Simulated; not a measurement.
A 4-atom cell of MgSe (P6_3mc) from a materials database, relaxed with r2SCAN, was run under altered settings. All numbers are computed, without spin polarisation but where a row says otherwise.

```yaml
crystal:
  lattice:
    - [4.22269, 0.00000, 0.00000]
    - [-2.11134, 3.65696, 0.00000]
    - [0.00000, 0.00000, 6.81254]
  atoms:
    - { symbol: Mg, position: [0.66667, 0.33333, 0.49810] }
    - { symbol: Mg, position: [0.33333, 0.66667, 0.99810] }
    - { symbol: Se, position: [0.66667, 0.33333, 0.87690] }
    - { symbol: Se, position: [0.33333, 0.66667, 0.37690] }
```

The base run's other keys:
```yaml
kpoints:
  mp_grid: { grid: [6, 6, 2] }
hamiltonian:
  xc: hse06
scf:
  occupations: { method: fixed }
  n_extra_bands: 5
```

It takes 13 iterations with 2033 plane waves at 420 eV and 14 k points, and leaves a mean stress of +0.14 GPa. The gap over this mesh is 3.638 eV. It ran on 4 threads of Arm Neoverse V2 (shared host).

Outcomes, with energy and stress as changes against the base:

| setting | outcome | ΔF (meV/atom) | Δ mean stress (GPa) | gap on the mesh (eV) | iterations | wall time |
| --- | --- | --- | --- | --- | --- | --- |
| hamiltonian.xc: cam_b3lyp | converged | – | -0.3 | 6.356 | 17 | 26 s |
| PBE hybrid, exx coeff 0.4, omega 0.5 1/Å | converged | – | 0.0 | 3.478 | 16 | 22 s |
| PBE hybrid, exx coeff 0.35, omega 0.2078 1/Å | converged | – | -0.4 | 4.049 | 16 | 22 s |
| basis.xc_grid: 1 | converged | 0.0 | 0.0 | 3.638 | 13 | 19 s |

A dash marks a value that wasn't obtained or can't be compared. Stress is positive in compression. The base took 20 s. The base's mesh is coarse for a hybrid, so its own values aren't converged.

- hamiltonian.xc: cam_b3lyp. The mean stress moves by -0.3 GPa and the gap on the mesh by +2.718 eV (to 6.356). It's another functional on the same cell, so totals aren't comparable.
- PBE hybrid, exx coeff 0.4, omega 0.5 1/Å. That is 40 % exact exchange, screened with ω = 0.5 1/Å, against HSE06's 25 % screened at 0.208 1/Å. The mean stress moves by 0.0 GPa and the gap on the mesh by -0.160 eV (to 3.478). Totals of different functionals aren't comparable.
- PBE hybrid, exx coeff 0.35, omega 0.2078 1/Å. That is 35 % exact exchange, screened with ω = 0.2078 1/Å, against HSE06's 25 % screened at 0.208 1/Å. The mean stress moves by -0.4 GPa and the gap on the mesh by +0.410 eV (to 4.049). Totals of different functionals aren't comparable.

Within 1 meV an atom, 0.1 GPa and 0.005 eV of the base stay: basis.xc_grid: 1.

The runs are scalar-relativistic, without spin-orbit coupling.

The program warns that its thresholds are loose for a hybrid's stress.

The meshes of the hybrids are coarse, so their gaps aren't converged to the digits shown.
